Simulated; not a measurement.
Crystal: Al2Ru.

```
Ru Al
1.0
     0.00000    3.98984    4.39153
     2.35247    0.00000    4.39153
     2.35247    3.98984    0.00000
Ru Al
2 4
Direct
  0.50000 0.50000 0.50000
  0.75000 0.75000 0.75000
  0.82906 0.17094 0.82906
  0.17094 0.82906 0.17094
  0.42094 0.07906 0.42094
  0.07906 0.42094 0.07906
```

The cell comes from a database or a generator and needn't be the stable form of this composition.

```yaml
Program: an electronic-structure code
Task: single point
Functional: PBE
Potentials_or_basis: built-in PAW
Cutoff: "420 eV (not typed: the program's choice for these potentials)"
k_mesh: 7 × 7 × 7
Occupations: fermi-dirac, width 0.05 eV
Spin: no spin polarisation
```

On this cell: pressure 3.9 GPa; largest force 0.026 eV/Å; band gap on the k mesh 0.11 eV, indirect (least direct gap 1.21 eV).

The same run follows on a disturbed copy (atoms moved at random, drawn with an rms of 0.05 Å):

```
Ru Al
1.0
     0.00000    3.98984    4.39153
     2.35247    0.00000    4.39153
     2.35247    3.98984    0.00000
Ru Al
2 4
Cartesian
  2.3479 4.0185 4.3633
  3.4725 6.0166 6.5625
  2.3746 6.5967 4.4126
  2.3189 1.4152 4.3421
  1.1474 3.3690 2.1954
  1.2282 0.5638 2.1915
```

Task: What changes?

Result: The energy moves by +22.8 meV/atom; pressure 5.0 GPa; largest force 1.196 eV/Å; band gap on the k mesh none (metal or under the smearing width).

Forces on the atoms (eV/Å):
```
Ru   0.010 -0.196  0.125
Ru   0.649 -0.408  0.230
Al  -0.679  0.512 -0.364
Al   0.455 -0.411  0.581
Al   0.420 -0.250 -0.215
Al  -0.857  0.753 -0.358
```

Stress tensor (GPa, compression positive):
```
 6.07 -1.42 -0.63
-1.42  4.82  0.08
-0.63  0.08  4.02
```

Caveats: odd divisions of the mesh miss points on the zone boundary, where band edges often lie, so the gap on the mesh can be too wide (some runs).

Of two timed runs behind this (PBE single point; inputs of 6 atoms), the shorter needed 5.6 s of wall time and the longer 19 s, on 2 threads of Arm Neoverse V1. Launch command: `dft run input.yaml --threads 2 --pin off --max-ram 5120MiB --backend cpu --events-out ev --progress --plain --runs-dir out`. The hosts were shared, so the times are rough. The program was a development build.
